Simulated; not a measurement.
# Sc2Al: one candidate structure

Where does Sc2Al go from the start given, CaC2 type (I4/mmm, No. 139)?

Program: an electronic-structure code. Level of theory: DFT PBE, scalar-relativistic, plane waves, PAW. These are calculated values, not measurements.

### 1 The starting structure

It takes space group I4/mmm (No. 139, tetragonal). The conventional cell has a = 4.309 Å, b = 4.309 Å, c = 7.067 Å, α = 90.00°, β = 90.00°, γ = 90.00°. Sc (site symmetry 4mm) is surrounded by 1 Sc at 1.31 Å. Al (site symmetry 4/mmm) is surrounded by 10 Sc at 2.88 to 3.12 Å.

As a file:

```cif
data_structure
_symmetry_space_group_name_H-M 'I4/mmm'
_symmetry_Int_Tables_number 139
_cell_length_a 4.3089
_cell_length_b 4.3089
_cell_length_c 7.0671
_cell_angle_alpha 90.000
_cell_angle_beta 90.000
_cell_angle_gamma 90.000
_cell_volume 131.22
loop_
_atom_site_label
_atom_site_type_symbol
_atom_site_symmetry_multiplicity
_atom_site_Wyckoff_symbol
_atom_site_fract_x
_atom_site_fract_y
_atom_site_fract_z
_atom_site_occupancy
Sc1 Sc 4 e 0.50000 0.50000 0.09300 1
Al1 Al 2 a 0.00000 0.00000 0.00000 1
```

This is candidate A: CaC2 type (I4/mmm, No. 139).

### 2 A first look at the start (candidate A)

Input file input.yaml:

```yaml
crystal:
  lattice:
    - [-2.1544721589, 2.1544721589, 3.5335558802]
    - [2.1544721589, -2.1544721589, 3.5335558802]
    - [2.1544721589, 2.1544721589, -3.5335558802]
  atoms:
    - { symbol: Sc, position: [0.593, 0.593, 0.0] }
    - { symbol: Sc, position: [0.407, 0.407, 0.0] }
    - { symbol: Al, position: [0.0, 0.0, 0.0] }
basis:
  ecutwfc: 420
kpoints:
  mp_grid: { grid: [6, 6, 6] }
hamiltonian:
  xc: pbe
scf:
  occupations: { method: gaussian, width: 0.1 }
  lower_state_search: "off"
output:
  forces: true
  stress: true
  eigenvalues: true
```

Launch:

```console
$ dft run input.yaml --threads 1 --pin off --max-ram 2560MiB --backend cpu --events-out ev --progress --plain --runs-dir out
```

What it wrote (excerpt; [...] marks lines left out):

```text
Warning: RAYON_NUM_THREADS=1 ignored (pool sized by the plan → 1); use --threads N
[...]
Pseudopotentials: kind: paw
Pseudopotential: Sc, paw, valence charge 11, recommended cutoff 420 eV (normal), Sc.paw
Pseudopotential: Al, paw, valence charge 3, recommended cutoff 420 eV (normal), Al.paw
Functional definition: PBE
[...]
Crystal: 3 atoms, lattice volume = 65.608 Å³
Basis set: ecut = 420 eV, 1275 PW (Γ), exchange–correlation on 64×64×64 points (8 copies of the dense FFT grid, shifted against one another)
Bands: 17, of which v1, the nominal top of the filled ones, is band 13 counted from 1 (12 counted from 0)
Symmetry: 16 space group operations
Space group: I4/mmm (ITA 139), of the structure as read, at distance tolerance 4.0e-5 Å
k-points: 30 of 216
[...]
SCF iter   1: F=—  HF=-47996.188702 eV  |F-HF|=—  |Δ(HF+E_count)|=         —  Δρ=8.30e0  dr2=5.09e4  ethr=1.77e-3  ⟨swp⟩=56.5  Hψ=21853  notcnv=0  defer=85
[...]
SCF iter  18: F=-4779.236889 eV  HF=-4779.236889 eV  |F-HF|=1.07e-8  |Δ(HF+E_count)|=   4.35e-8  Δρ=1.61e-5  dr2=4.72e-8  ethr=4.00e-10  ⟨swp⟩=10.9  Hψ=3665  notcnv=0
[...]
SCF converged after 18 iterations
Free energy (F): -4779.236889 eV
[...]
E sigma→0 (E₀):  -4779.213643 eV
Entropy (-TS):   -0.046491 eV (-15.497 meV/atom)
Fermi energy:    7.415973 eV
[...]
--- Forces (eV/Å), atoms counted from 1 ---
  atom   1  Sc    -0.00000000     0.00000000   133.43604669
  atom   2  Sc     0.00000000     0.00000000  -133.43604669
  atom   3  Al    -0.00000000     0.00000000    -0.00000000
[...]
--- Stress (GPa, compression-positive) ---
       -9.701392       0.000000       0.000000
        0.000000      -9.701392       0.000000
        0.000000       0.000000     427.983316
  P = ⅓ Tr σ = 136.1935 GPa (1361.935 kbar)
--- Band table (eV; the first three rows and the last of 30) ---
  k-point 0: bands = ["-48.9958", "-35.6563", "-24.8198", "-22.6878", "-22.6878", "-15.4128", "-15.4128", "-6.4454", "1.2518", "7.3014", "7.5400", "7.5800", "7.5800", "7.6333", "10.1335", "10.3466", "10.3466"]
[...]
```

It took 6.5 s on 1 thread of Intel Xeon Platinum 8488C (Sapphire Rapids), shared host; peak memory 0.46 GiB.

Read-out: pressure 136.2 GPa, largest force 133.44 eV/Å, gap on this mesh none (metal). Stress or forces are large, so a loose relaxation on a coarse mesh comes first.

### 3 Coarse relaxation (candidate A)

Edit input.yaml of step 2 so:

```diff
@@ -22 +22,6 @@
   eigenvalues: true
+relax:
+  adjacent_minimum: "off"
+  f_tol: 0.04
+  max_steps: 70
+  cell: { stress_tol: 0.4 }
```

Launch:

```console
$ dft run input.yaml --threads 1 --pin off --max-ram 2560MiB --backend cpu --events-out ev --progress --plain --runs-dir out
```

What it wrote:

```text
Warning: RAYON_NUM_THREADS=1 ignored (pool sized by the plan → 1); use --threads N
Engine: dft, x86_64-unknown-linux-gnu
Pseudopotentials: kind: paw
Pseudopotential: Sc, paw, valence charge 11, recommended cutoff 420 eV (normal), Sc.paw
Pseudopotential: Al, paw, valence charge 3, recommended cutoff 420 eV (normal), Al.paw
Functional definition: PBE
  parameter kappa = 0.804
  parameter beta = 0.06672455060314922
  exchange = pbe_x(kappa = kappa, mu = beta*pi^2/3)
  correlation = pbe_c(beta = beta)
Crystal: 3 atoms, lattice volume = 65.608 Å³
Basis set: ecut = 420 eV, 1275 PW (Γ), exchange–correlation on 64×64×64 points (8 copies of the dense FFT grid, shifted against one another)
Bands: 17, of which v1, the nominal top of the filled ones, is band 13 counted from 1 (12 counted from 0)
Symmetry: 16 space group operations
Space group: I4/mmm (ITA 139), of the structure as read, at distance tolerance 4.0e-5 Å
k-points: 30 of 216
Non-local potential: Sc, projectors of the file, l = 0: 3, l = 1: 2, l = 2: 3, l = 3: 1
Non-local potential: Al, projectors of the file, l = 0: 2, l = 1: 2, l = 2: 1
PAW form: soft (Blöchl's): semilocal exchange-correlation on the pseudo side does not see the compensation charge
PAW one-centre angular grid: Sc, 590 points (default); XC on 64 Gauss nodes
PAW one-centre angular grid: Al, 110 points (default); XC on 64 Gauss nodes
Initial density: superposition of atomic densities (neutral atoms: chi_scale 0, normalization atom), corrected by the library's trained network
Initial wavefunctions: pseudopotential atomic-orbital guess
Functional: x = pbe(κ = 0.804, μ = 0.2195149727645171), c = pbe(β = 0.06672455060314922)
SCF iter   1: F=—  HF=-47996.188712 eV  |F-HF|=—  |Δ(HF+E_count)|=         —  Δρ=8.30e0  dr2=5.09e4  ethr=1.77e-3  ⟨swp⟩=56.9  Hψ=21839  notcnv=0  defer=84
preconditioner: auto → LDOS  [metal: Δε(μ)=0.023 eV  Ē_g=23.070 eV  σ=0.100 eV  W_gap=0.13  n_scr=14 (ndim 8)  ℏωp=13.8 eV  f_vac=0.412  D(μ)=10.06/eV (n_scr^D=152)  β→1.0]
SCF iter   2: F=—  HF=-7823.267476 eV  |F-HF|=—  |Δ(HF+E_count)|=    4.02e4  Δρ=2.46e0  dr2=4.37e3  ethr=1.77e-3  ⟨swp⟩=19.9  Hψ=14081  notcnv=0  defer=2
SCF iter   3: F=—  HF=-5099.649465 eV  |F-HF|=—  |Δ(HF+E_count)|=    2.72e3  Δρ=1.39e0  dr2=7.30e2  ethr=1.77e-3  ⟨swp⟩=14.9  Hψ=7658  notcnv=0  defer=24
SCF iter   4: F=—  HF=-4856.674652 eV  |F-HF|=—  |Δ(HF+E_count)|=    2.43e2  Δρ=4.85e-1  dr2=2.67e2  ethr=1.77e-3  ⟨swp⟩=13.3  Hψ=5653  notcnv=0  defer=22
SCF iter   5: F=—  HF=-4810.869464 eV  |F-HF|=—  |Δ(HF+E_count)|=    4.58e1  Δρ=3.53e-1  dr2=1.05e2  ethr=1.77e-3  ⟨swp⟩=13.9  Hψ=4963  notcnv=0  defer=28
SCF iter   6: F=—  HF=-4797.510310 eV  |F-HF|=—  |Δ(HF+E_count)|=    1.34e1  Δρ=2.52e-1  dr2=7.68e1  ethr=1.77e-3  ⟨swp⟩=7.2  Hψ=2071  notcnv=0  defer=32
SCF iter   7: F=—  HF=-4783.419368 eV  |F-HF|=—  |Δ(HF+E_count)|=    1.41e1  Δρ=1.44e-1  dr2=2.41e1  ethr=1.77e-3  ⟨swp⟩=11.0  Hψ=2593  notcnv=0  defer=25
SCF iter   8: F=—  HF=-4779.371780 eV  |F-HF|=—  |Δ(HF+E_count)|=    4.05e0  Δρ=3.71e-2  dr2=1.58e0  ethr=1.77e-3  ⟨swp⟩=8.5  Hψ=2159  notcnv=0  defer=16
SCF iter   9: F=—  HF=-4779.642598 eV  |F-HF|=—  |Δ(HF+E_count)|=   2.71e-1  Δρ=5.39e-2  dr2=3.17e0  ethr=1.77e-3  ⟨swp⟩=6.2  Hψ=1607  notcnv=0  defer=8
SCF iter  10: F=—  HF=-4779.293755 eV  |F-HF|=—  |Δ(HF+E_count)|=   3.49e-1  Δρ=1.92e-2  dr2=4.76e-1  ethr=1.77e-3  ⟨swp⟩=4.7  Hψ=1268  notcnv=0  defer=6
SCF iter  11: F=—  HF=-4779.249246 eV  |F-HF|=—  |Δ(HF+E_count)|=   4.45e-2  Δρ=9.59e-3  dr2=1.21e-1  ethr=1.77e-3  ⟨swp⟩=2.6  Hψ=673  notcnv=0  defer=3
SCF iter  12: F=—  HF=-4779.236416 eV  |F-HF|=—  |Δ(HF+E_count)|=   1.28e-2  Δρ=1.05e-3  dr2=6.11e-4  ethr=4.86e-4  ⟨swp⟩=3.0  Hψ=707  notcnv=0  defer=2
SCF iter  13: F=—  HF=-4779.236836 eV  |F-HF|=—  |Δ(HF+E_count)|=   4.20e-4  Δρ=6.98e-4  dr2=2.19e-4  ethr=2.44e-6  ⟨swp⟩=3.9  Hψ=1039  notcnv=0  defer=1
SCF iter  14: F=—  HF=-4779.236901 eV  |F-HF|=—  |Δ(HF+E_count)|=   6.53e-5  Δρ=5.65e-4  dr2=2.65e-4  ethr=8.78e-7  ⟨swp⟩=1.4  Hψ=526  notcnv=0  defer=1
SCF iter  15: F=—  HF=-4779.236886 eV  |F-HF|=—  |Δ(HF+E_count)|=   1.58e-5  Δρ=1.88e-4  dr2=2.59e-5  ethr=8.78e-7  ⟨swp⟩=1.5  Hψ=539  notcnv=0  defer=1
SCF iter  16: F=—  HF=-4779.236889 eV  |F-HF|=—  |Δ(HF+E_count)|=   3.02e-6  Δρ=5.91e-5  dr2=8.30e-7  ethr=1.04e-7  ⟨swp⟩=2.2  Hψ=653  notcnv=0  defer=1
SCF iter  17: F=—  HF=-4779.236889 eV  |F-HF|=—  |Δ(HF+E_count)|=   1.73e-7  Δρ=2.82e-5  dr2=2.41e-7  ethr=3.32e-9  ⟨swp⟩=3.4  Hψ=976  notcnv=0  defer=1
SCF iter  18: F=-4779.236889 eV  HF=-4779.236889 eV  |F-HF|=5.70e-9  |Δ(HF+E_count)|=   2.68e-8  Δρ=1.41e-5  dr2=4.24e-8  ethr=4.00e-10  ⟨swp⟩=11.2  Hψ=3760  notcnv=0
SCF 1 converged in 18 iterations: F = -4779.236889 eV  dr2 = 4.24e-8
relax step   1: F+E_penalty+E_count = -4779.23688881 eV  Δ(F+E_penalty+E_count) = +0.000e0 eV  max|allowed force component| = 1.334e2 eV/Å  Δτ_max = 0.0000 Å  P = +136.193 GPa  Ω = 65.608 Å³  (18 SCF iters, dr2 threshold 1.00e-7 eV, accepted)
[... from here on, the SCF cycles and remarks between the steps are left out ...]
relax step   2: F+E_penalty+E_count = -4803.66954692 eV  Δ(F+E_penalty+E_count) = -2.443e1 eV  max|allowed force component| = 1.869e1 eV/Å  Δτ_max = 0.1936 Å  P = +22.500 GPa  Ω = 66.523 Å³  energy of the carried Pulay correction = -1.416e-3 eV  (9 SCF iters, dr2 threshold 3.00e-7 eV, accepted)
relax step   3: F+E_penalty+E_count = -4805.64839915 eV  Δ(F+E_penalty+E_count) = -1.979e0 eV  max|allowed force component| = 1.261e1 eV/Å  Δτ_max = 0.0069 Å  P = +16.792 GPa  Ω = 62.915 Å³  energy of the carried Pulay correction = +4.282e-3 eV  (7 SCF iters, dr2 threshold 3.00e-7 eV, accepted)
relax step   4: F+E_penalty+E_count = -4807.38358313 eV  Δ(F+E_penalty+E_count) = -1.735e0 eV  max|allowed force component| = 6.779e0 eV/Å  Δτ_max = 0.0313 Å  P = +11.915 GPa  Ω = 59.558 Å³  energy of the carried Pulay correction = +9.881e-3 eV  (7 SCF iters, dr2 threshold 3.00e-7 eV, accepted)
relax step   5: F+E_penalty+E_count = -4808.30759487 eV  Δ(F+E_penalty+E_count) = -9.240e-1 eV  max|allowed force component| = 3.908e0 eV/Å  Δτ_max = 0.0331 Å  P = +8.224 GPa  Ω = 59.177 Å³  energy of the carried Pulay correction = +1.053e-2 eV  (6 SCF iters, dr2 threshold 3.00e-7 eV, accepted)
relax step   6: F+E_penalty+E_count = -4809.01365208 eV  Δ(F+E_penalty+E_count) = -7.061e-1 eV  max|allowed force component| = 1.961e0 eV/Å  Δτ_max = 0.0660 Å  P = +4.468 GPa  Ω = 60.664 Å³  energy of the carried Pulay correction = +8.002e-3 eV  (6 SCF iters, dr2 threshold 3.00e-7 eV, accepted)
relax step   7: F+E_penalty+E_count = -4809.43052818 eV  Δ(F+E_penalty+E_count) = -4.169e-1 eV  max|allowed force component| = 9.411e-1 eV/Å  Δτ_max = 0.0721 Å  P = +2.366 GPa  Ω = 61.858 Å³  energy of the carried Pulay correction = +6.013e-3 eV  (6 SCF iters, dr2 threshold 3.00e-7 eV, accepted)
relax step   8: F+E_penalty+E_count = -4809.58654909 eV  Δ(F+E_penalty+E_count) = -1.560e-1 eV  max|allowed force component| = 6.481e-2 eV/Å  Δτ_max = 0.0684 Å  P = +0.633 GPa  Ω = 62.505 Å³  energy of the carried Pulay correction = +4.951e-3 eV  (6 SCF iters, dr2 threshold 3.00e-7 eV, accepted)
relax step   9: F+E_penalty+E_count = -4809.58846995 eV  Δ(F+E_penalty+E_count) = -1.921e-3 eV  max|allowed force component| = 1.686e-2 eV/Å  Δτ_max = 0.0050 Å  P = -0.076 GPa  Ω = 62.993 Å³  energy of the carried Pulay correction = +4.156e-3 eV  (4 SCF iters, dr2 threshold 3.00e-7 eV, accepted)
relax step  10: F+E_penalty+E_count = -4809.66105134 eV  Δ(F+E_penalty+E_count) = -7.258e-2 eV  max|allowed force component| = 4.222e-2 eV/Å  Δτ_max = 0.0000 Å  P = +1.023 GPa  Ω = 62.993 Å³  stress off target by 3.69e0 GPa  SCF on the basis re-selected at this cell (its energy is not comparable with the rows above)  (6 SCF iters)
relax step  11: F+E_penalty+E_count = -4809.70703883 eV  Δ(F+E_penalty+E_count) = -4.599e-2 eV  max|allowed force component| = 1.233e-1 eV/Å  Δτ_max = 0.0094 Å  P = +0.826 GPa  Ω = 63.191 Å³  energy of the carried Pulay correction = -5.639e-5 eV  (5 SCF iters, dr2 threshold 3.00e-7 eV, accepted)
relax step  12: F+E_penalty+E_count = -4809.76914526 eV  Δ(F+E_penalty+E_count) = -6.211e-2 eV  max|allowed force component| = 5.920e-2 eV/Å  Δτ_max = 0.0271 Å  P = +0.832 GPa  Ω = 63.398 Å³  energy of the carried Pulay correction = -1.168e-4 eV  (6 SCF iters, dr2 threshold 3.00e-7 eV, accepted)
relax step  13: F+E_penalty+E_count = -4809.83296943 eV  Δ(F+E_penalty+E_count) = -6.382e-2 eV  max|allowed force component| = 1.637e-1 eV/Å  Δτ_max = 0.0126 Å  P = +1.082 GPa  Ω = 63.228 Å³  energy of the carried Pulay correction = -9.847e-5 eV  (6 SCF iters, dr2 threshold 3.00e-7 eV, accepted)
relax step  14: F+E_penalty+E_count = -4809.88861229 eV  Δ(F+E_penalty+E_count) = -5.564e-2 eV  max|allowed force component| = 1.310e-2 eV/Å  Δτ_max = 0.0107 Å  P = +0.968 GPa  Ω = 63.091 Å³  energy of the carried Pulay correction = -8.713e-5 eV  (6 SCF iters, dr2 threshold 3.00e-7 eV, accepted)
relax step  15: F+E_penalty+E_count = -4809.93006704 eV  Δ(F+E_penalty+E_count) = -4.145e-2 eV  max|allowed force component| = 5.428e-2 eV/Å  Δτ_max = 0.0065 Å  P = +0.690 GPa  Ω = 63.250 Å³  energy of the carried Pulay correction = -1.384e-4 eV  (6 SCF iters, dr2 threshold 3.00e-7 eV, accepted)
relax step  16: F+E_penalty+E_count = -4809.96005146 eV  Δ(F+E_penalty+E_count) = -2.998e-2 eV  max|allowed force component| = 2.452e-2 eV/Å  Δτ_max = 0.0021 Å  P = +0.706 GPa  Ω = 63.111 Å³  energy of the carried Pulay correction = -1.276e-4 eV  (6 SCF iters, dr2 threshold 3.00e-7 eV, accepted)
relax step  17: F+E_penalty+E_count = -4809.97260587 eV  Δ(F+E_penalty+E_count) = -1.255e-2 eV  max|allowed force component| = 3.688e-4 eV/Å  Δτ_max = 0.0012 Å  P = -0.334 GPa  Ω = 63.832 Å³  energy of the carried Pulay correction = -2.964e-4 eV  (6 SCF iters, dr2 threshold 3.00e-7 eV, accepted)
relax step  18: F+E_penalty+E_count = -4809.97353973 eV  Δ(F+E_penalty+E_count) = -9.339e-4 eV  max|allowed force component| = 2.637e-3 eV/Å  Δτ_max = 0.0011 Å  P = +0.260 GPa  Ω = 63.224 Å³  energy of the carried Pulay correction = -1.740e-4 eV  (6 SCF iters, dr2 threshold 3.00e-7 eV, accepted)
relax step  19: F+E_penalty+E_count = -4810.00723553 eV  Δ(F+E_penalty+E_count) = -3.370e-2 eV  max|allowed force component| = 5.559e-4 eV/Å  Δτ_max = 0.0000 Å  P = +0.917 GPa  Ω = 63.224 Å³  stress off target by 2.09e0 GPa  SCF on the basis re-selected at this cell (its energy is not comparable with the rows above)  (6 SCF iters)
relax step  20: F+E_penalty+E_count = -4810.02504284 eV  Δ(F+E_penalty+E_count) = -1.781e-2 eV  max|allowed force component| = 3.472e-3 eV/Å  Δτ_max = 0.0004 Å  P = +0.242 GPa  Ω = 63.847 Å³  energy of the carried Pulay correction = -1.515e-4 eV  (6 SCF iters, dr2 threshold 3.00e-7 eV, accepted)
relax step  21: F+E_penalty+E_count = -4810.04258717 eV  Δ(F+E_penalty+E_count) = -1.754e-2 eV  max|allowed force component| = 3.572e-2 eV/Å  Δτ_max = 0.0059 Å  P = +0.312 GPa  Ω = 63.698 Å³  energy of the carried Pulay correction = -1.321e-4 eV  (6 SCF iters, dr2 threshold 3.00e-7 eV, accepted)
relax step  22: F+E_penalty+E_count = -4810.04314428 eV  Δ(F+E_penalty+E_count) = -5.571e-4 eV  max|allowed force component| = 2.045e-1 eV/Å  Δτ_max = 0.0250 Å  P = +0.412 GPa  Ω = 63.684 Å³  energy of the carried Pulay correction = -1.432e-4 eV  (6 SCF iters, dr2 threshold 3.00e-7 eV, accepted)
relax step  23: F+E_penalty+E_count = -4810.03085093 eV  Δ(F+E_penalty+E_count) = +1.229e-2 eV  max|allowed force component| = 2.598e-1 eV/Å  Δτ_max = 0.0424 Å  P = +0.177 GPa  Ω = 63.485 Å³  energy of the carried Pulay correction = -1.131e-4 eV  (6 SCF iters, dr2 threshold 3.00e-7 eV, rejected (line search))
relax step  24: F+E_penalty+E_count = -4810.05139709 eV  Δ(F+E_penalty+E_count) = -8.253e-3 eV  max|allowed force component| = 5.298e-3 eV/Å  Δτ_max = 0.0209 Å  P = +0.058 GPa  Ω = 63.824 Å³  energy of the carried Pulay correction = -1.747e-4 eV  (7 SCF iters, accepted)
relax step  25: F+E_penalty+E_count = -4810.05224258 eV  Δ(F+E_penalty+E_count) = -8.455e-4 eV  max|allowed force component| = 5.226e-3 eV/Å  Δτ_max = 0.0000 Å  P = +0.067 GPa  Ω = 63.824 Å³  stress off target by 1.18e-1 GPa  SCF on the basis re-selected at this cell (its energy is not comparable with the rows above)  (6 SCF iters)
basis re-selected at this cell: Δ(F+E_penalty+E_count) = -8.455e-4 eV, ΔP = +0.009 GPa vs the last step (what re-selecting the basis moved, of the pressure what is left beyond the Pulay correction that the steps carried, after the strain that the cell walked since its last selection, with what the two solves' SCF thresholds leave and, on support functions, any second-order correction that the steps lacked; it is no measure of the basis error at this ecutwfc). The dense FFT grid was sized anew with the basis: this SCF ran on 48×48×48 points, the steps before it on 45×45×45, so part of this shift can come from that change (see relax.cell in the input reference). This SCF's stress stands 1.18e-1 GPa from its target on what of the cell is left free (relax.cell.stress_tol is 4.00e-1 GPa) and its largest allowed force component is 5.23e-3 eV/Å (relax.f_tol is 4.00e-2 eV/Å): within both
SCF converged after 6 iterations
Free energy (F): -4810.052243 eV
Harris-Foulkes:  -4810.052243 eV  (|F-HF|=9.09e-13)
Internal energy: -4810.034335 eV  (E = F + TS)
E sigma→0 (E₀):  -4810.043289 eV
Entropy (-TS):   -0.017908 eV (-5.969 meV/atom)
Fermi energy:    9.169257 eV
--- Per-component energies (eV) ---
  E_band       = -324.841275
  E_kinetic    = 544.243299
  E_local      = -1849.499880  (includes V_loc(G=0)·N_el)
  E_nonlocal   = 176.762495
  E_hartree    = 663.411160
  E_xc         = -248.299195
  E_vxc        = -287.137057  (∫ρ·V_xc dr)
  E_paw        = -2378.542713  (= ΣΔE_a)
  E_vpaw       = -236.032466  (= ΣTr[D̂ρ^β])
  E_aug_tail   = 0.000019  (compensation charges beyond the density's cutoff)
  E_ewald      = -1718.109519
  E_smearing   = -0.017908  (= −TS)
  E_closure    = 0.000000  (closes the sum)
  Σ components = -4810.052243   (vs F -4810.052243, Δ=0.00e0)
--- Forces (eV/Å), atoms counted from 1 ---
  atom   1  Sc     0.00000000     0.00000000     0.00522596
  atom   2  Sc     0.00000000    -0.00000000    -0.00522596
  atom   3  Al    -0.00000000     0.00000000    -0.00000000
  max |Σ_I F_I| component: 3.47e-18 eV/Å
--- Stress (GPa, compression-positive) ---
        0.040743       0.000000       0.000000
        0.000000       0.040743       0.000000
       -0.000000      -0.000000       0.118445
  P = ⅓ Tr σ = 0.0666 GPa (0.666 kbar)
--- Band table (eV; the first three rows and the last of 30) ---
  k-point 0: bands = ["-40.2278", "-40.1931", "-18.9635", "-18.7600", "-18.7236", "-18.7236", "-18.6703", "-18.6703", "1.5573", "5.8896", "6.4596", "8.9890", "9.6071", "10.6346", "10.7795", "11.4008", "11.4008"]
  k-point 1: bands = ["-40.2086", "-40.1823", "-18.9326", "-18.8165", "-18.7929", "-18.7500", "-18.7298", "-18.7244", "2.3791", "6.6877", "7.0317", "9.2770", "9.3477", "9.9737", "10.3451", "10.8266", "11.4895"]
  k-point 2: bands = ["-40.1704", "-40.1611", "-18.9419", "-18.9294", "-18.8843", "-18.8476", "-18.8234", "-18.7595", "4.5280", "7.8247", "8.0122", "8.1350", "8.9682", "9.4681", "9.9580", "10.8826", "10.9354"]
  k-point 29: bands = ["-40.2269", "-40.1940", "-18.9437", "-18.7805", "-18.7247", "-18.7247", "-18.6692", "-18.6692", "1.8400", "4.4003", "7.9871", "8.8249", "9.8445", "10.0139", "10.9998", "10.9998", "11.7186"]
--- Relaxed structure (22 steps of the walk, 21 accepted, 3 SCFs on fresh bases) ---
  F+E_penalty+E_count = -4810.05224258 eV   max|allowed force component| = 5.226e-3 eV/Å   (the final SCF, on the basis selected at the relaxed cell)
  cell:  # Å, volume = 63.8239 Å³
    - [-1.5791819569963228, 1.5791819569963228, 6.398220482338678]
    - [1.5791819569963228, -1.5791819569963228, 6.398220482338678]
    - [1.5791819569963228, 1.5791819569963228, -6.398220482338678]
  atoms:
    - { symbol: Sc, position: [0.6548376306183966, 0.6548376306183966, -1.766467867245939e-34] }
    - { symbol: Sc, position: [0.34516236938160333, 0.34516236938160333, 7.630556561895428e-35] }
    - { symbol: Al, position: [1.2273213830416646e-19, 1.227321383041664e-19, 6.986675103481036e-35] }
```

Wall time 48 s (1 thread of Intel Xeon Platinum 8488C (Sapphire Rapids), shared host); peak memory 0.58 GiB.

Relaxation path:

| step | E - E(step 1) (eV/cell) | largest force component (eV/Å) | pressure (GPa) | volume (Å³) |
| --- | --- | --- | --- | --- |
| 1 | 0.0000 | 133.4360 | 136.19 | 65.61 |
| 2 | -24.4327 | 18.6908 | 22.50 | 66.52 |
| 3 | -26.4115 | 12.6149 | 16.79 | 62.92 |
| 4 | -28.1467 | 6.7794 | 11.92 | 59.56 |
| 5 | -29.0707 | 3.9083 | 8.22 | 59.18 |
| 6 | -29.7768 | 1.9606 | 4.47 | 60.66 |
| 7 | -30.1936 | 0.9411 | 2.37 | 61.86 |
| 8 | -30.3497 | 0.0648 | 0.63 | 62.50 |
| 9 | -30.3516 | 0.0169 | -0.08 | 62.99 |
| 10 | -30.4242 | 0.0422 | 1.02 | 62.99 |
| 11 | -30.4702 | 0.1233 | 0.83 | 63.19 |
| 12 | -30.5323 | 0.0592 | 0.83 | 63.40 |
| 13 | -30.5961 | 0.1637 | 1.08 | 63.23 |
| 14 | -30.6517 | 0.0131 | 0.97 | 63.09 |
| 15 | -30.6932 | 0.0543 | 0.69 | 63.25 |
| 16 | -30.7232 | 0.0245 | 0.71 | 63.11 |
| 17 | -30.7357 | 0.0004 | -0.33 | 63.83 |
| 18 | -30.7367 | 0.0026 | 0.26 | 63.22 |
| 19 | -30.7703 | 0.0006 | 0.92 | 63.22 |
| 20 | -30.7882 | 0.0035 | 0.24 | 63.85 |
| 21 | -30.8057 | 0.0357 | 0.31 | 63.70 |
| 22 | -30.8063 | 0.2045 | 0.41 | 63.68 |
| 23 | -30.7940 | 0.2598 | 0.18 | 63.48 |
| 24 | -30.8145 | 0.0053 | 0.06 | 63.82 |
| 25 | -30.8154 | 0.0052 | 0.07 | 63.82 |

Step 1 is the start. Steps 10, 19, 25 each repeat the geometry before them on a plane-wave basis chosen anew, so the energy can jump there without any move. Step 23 was tried and not accepted.

Lengths and angles in the start's conventional setting:

|  | before | after | change |
| --- | --- | --- | --- |
| a (Å) | 4.309 | 3.158 | -26.7 % |
| b (Å) | 4.309 | 3.158 | -26.7 % |
| c (Å) | 7.067 | 12.796 | +81.1 % |
| volume (Å³/atom) | 21.87 | 21.27 | -2.7 % |
| shortest distance (Å) | 1.314 | 2.986 | +127.1 % |
| space group (0.01 Å) | I4/mmm | I4/mmm | same |

Forces and stress were held to the start's 16 operations: a distortion of lower symmetry was not tested.

(Continued in part 2 of 2.)
